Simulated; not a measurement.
## Lattice vibrations of VRu at Γ at 10 GPa

Theory: DFT PBEsol, scalar-relativistic, plane waves, PAW. Cutoff 420 eV, 14×14×14 k-points (Γ-centred), Gaussian smearing of 0.20 eV. No spin polarisation. Phonons by linear response, acoustic sum rule imposed.

The cell, relaxed at 10 GPa:
```
V Ru
1.0
     2.93805    0.00000    0.00000
     0.00000    2.93805    0.00000
     0.00000    0.00000    2.93805
V Ru
1 1
Direct
  0.50000 0.50000 0.50000
  0.00000 0.00000 0.00000
```

In a metal, frequencies and elastic constants depend on the k mesh and the smearing, soft modes and shear constants most. Other phases may be more stable at this pressure.

**Question.** Is this structure stable against zone-centre distortions?

**Answer.** Yes, at Γ: no optical mode is imaginary. Strains and other wave vectors aren't tested by this run.

**Question.** List the optical modes at Γ (i marks imaginary ones).

**Answer.**
```
frequency (cm⁻¹) degeneracy
             124           3
```

Cost: 1 run of about 0.37 core-minutes, on Intel Xeon 6975P-C (Granite Rapids) (shared hosts).